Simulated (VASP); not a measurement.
# BN, vacuum levels of a slab or layer: which settings are enough?

BN, sheet, 2 atoms in the cell. PBE; PAW potentials N, B (PBE set). VASP 6.6.1.

Wanted: face levels within 0.03 eV; gap on the mesh within 0.02 eV; energy within 2 meV/atom.

In-plane mesh in multiples of three: yes; Dipole correction: yes; Starting cell: layer relaxed first with the same functional.

Face levels: vacuum level at each face, counted from the middle of the gap.

POSCAR:
```
BN
1.0
    2.5124399597      0.0000000000      0.0000000000
   -1.2562199798      2.1758368306      0.0000000000
    0.0000000000      0.0000000000     15.0000000000
N B
1 1
Direct
    0.0000000000      0.0000000000      0.5000000000
    0.3333333334      0.6666666666      0.5000000000
```

The series start from vacuum (Å): 15; correction: LDIPOL, IDIPOL 3, DIPOL, AMIN 0.01; k spacing (1/Å): 0.25; Cutoff ENCUT (eV): 525; PREC: Accurate; ALGO: Normal. Each series keeps the choices made before it, and each single choice may use up half of a tolerance.

## Vacuum (Å)

| Vacuum (Å) | Face levels, largest deviation (eV) | Gap on the mesh (eV) | Energy less reference (meV/atom) | SCF iterations | Time (s) |
|---|---|---|---|---|---|
| 9 | 0.078 | 4.501 | 0.1 | 17 | 7.9 |
| 12 | 0.007 | 4.647 | 0.0 | 19 | 13 |
| 15 | 0.000 | 4.661 | 0.0 | 20 | 15 |
| 25 (reference) | 0.000 | 4.661 | 0.0 | 24 | 34 |

## Correction

| Correction | Face levels, largest deviation (eV) | Gap on the mesh (eV) | Energy less reference (meV/atom) | SCF iterations | Time (s) |
|---|---|---|---|---|---|
| LDIPOL, IDIPOL 3, DIPOL, AMIN 0.01 | 0.000 | 4.661 | 0.0 | 20 | 15 |
| LDIPOL, default AMIN | 0.000 | 4.661 | 0.0 | 19 | 15 |
| LDIPOL, no DIPOL | crashed | crashed | crashed | 82 | 81 |
| IDIPOL 3 alone (energy only) | 0.000 | 4.661 | 0.0 | 19 | 12 |
| kernel truncation, coarsened | 0.000 | 4.661 | 0.0 | 19 | 16 |
| kernel truncation, full padding | 0.004 | 4.661 | 0.0 | 19 | 17 |

VASP's message at the runs that stop: EDDAV: Call to ZHEGV failed. Returncode = 13 2 16.

## k spacing (1/Å)

| k spacing (1/Å) | Face levels, largest deviation (eV) | Gap on the mesh (eV) | Energy less reference (meV/atom) | SCF iterations | Time (s) |
|---|---|---|---|---|---|
| 0.55 | 0.000 | 4.662 | 0.1 | 20 | 8.9 |
| 0.35 | 0.000 | 4.661 | 0.0 | 20 | 11 |
| 0.25 | 0.000 | 4.661 | 0.0 | 20 | 15 |
| 0.13 (reference) | 0.000 | 4.661 | 0.0 | 20 | 25 |

## Cutoff ENCUT (eV)

| Cutoff ENCUT (eV) | Face levels, largest deviation (eV) | Gap on the mesh (eV) | Energy less reference (meV/atom) | SCF iterations | Time (s) |
|---|---|---|---|---|---|
| 400 | 0.002 | 4.663 | 6.6 | 21 | 5.2 |
| 460 | 0.001 | 4.662 | 3.3 | 21 | 7.1 |
| 525 | 0.001 | 4.662 | 4.1 | 20 | 8.9 |
| 725 (reference) | 0.000 | 4.662 | 0.0 | 20 | 16 |

## PREC

| PREC | Face levels, largest deviation (eV) | Gap on the mesh (eV) | Energy less reference (meV/atom) | SCF iterations | Time (s) |
|---|---|---|---|---|---|
| Accurate | 0.000 | 4.662 | 0.0 | 20 | 16 |
| Normal | 0.000 | 4.662 | 0.0 | 20 | 8.2 |

## ALGO

| ALGO | Face levels, largest deviation (eV) | Gap on the mesh (eV) | Energy less reference (meV/atom) | SCF iterations | Time (s) |
|---|---|---|---|---|---|
| Normal | 0.000 | 4.662 | 0.0 | 20 | 8.2 |
| Fast | 0.000 | 4.662 | 0.0 | 23 | 14 |
| All | 0.000 | 4.661 | 0.0 | 19 | 14 |

## Question

The rows run from the loosest to the tightest (no order: correction, PREC, ALGO). For each series: choose the loosest value from which every tighter one stays within half of the tolerance; where there is no order, keep the first row unless others stay within half of the tolerance and take at least 30 % less time, and then take the fastest.

## Answer

- vacuum (Å): 15
- correction: LDIPOL, IDIPOL 3, DIPOL, AMIN 0.01
- k spacing (1/Å): 0.55
- Cutoff ENCUT (eV): 725, the tightest run, since the next looser one is off by more than half of the tolerance (convergence isn't shown beyond it)
- PREC: Normal
- ALGO: Normal

## All choices together

| Input | Face levels, largest deviation (eV) | Gap on the mesh (eV) | Energy less reference (meV/atom) | Time (s) |
|---|---|---|---|---|
| program defaults, no dipole correction of the potential, 7 A of vacuum, k spacing 0.5 1/A (naive) | 0.167 | 4.271 | 8.0 | 1.4 |
| chosen settings | 0.000 | 4.662 | 0.1 | 8.2 |
| reference settings throughout | 0.000 | 4.661 | 0.0 | 90 |

The chosen settings stay within the tolerance of the reference run, but the reference itself isn't shown to be converged in: Cutoff ENCUT (eV).

Values of the reference run: Face levels: 3.489, 3.489 eV.

## The input

INCAR:
```
SYSTEM = BN
PREC = Normal
ENCUT = 725
EDIFF = 1E-7
ISMEAR = 0
SIGMA = 0.05
LREAL = .False.
LASPH = .True.
ALGO = Normal
NELM = 120
LWAVE = .False.
LCHARG = .False.
GGA = PE
KPAR = 4
LVHAR = .True.
LVACPOTAV = .True.
LDIPOL = .True.
IDIPOL = 3
DIPOL = 0.5 0.5 0.5
AMIN = 0.01
```

KPOINTS:
```
Automatic mesh
0
Gamma
  6 6 1
  0 0 0
```

Commands:
```
cat potpaw_PBE.64/N/POTCAR potpaw_PBE.64/B/POTCAR > POTCAR
mpirun -np 4 vasp_std > vasp.out
```

Limits: Band edges are those on the mesh, and even and odd meshes hold different points.

The chosen input took VASP 6.6.1 8.2 s on 4 cores (Intel Xeon 6975P-C (Granite Rapids)), a shared host.

## An input that fails: vacuum far too thin (2.5 A)

What the run shows: the program warns: no field-free region found.

Vacuum (Å): 15 becomes 2.5.

Changes against the starting input:
```
(POSCAR)
-    0.0000000000      0.0000000000     15.0000000000
+    0.0000000000      0.0000000000      2.5000000000
```
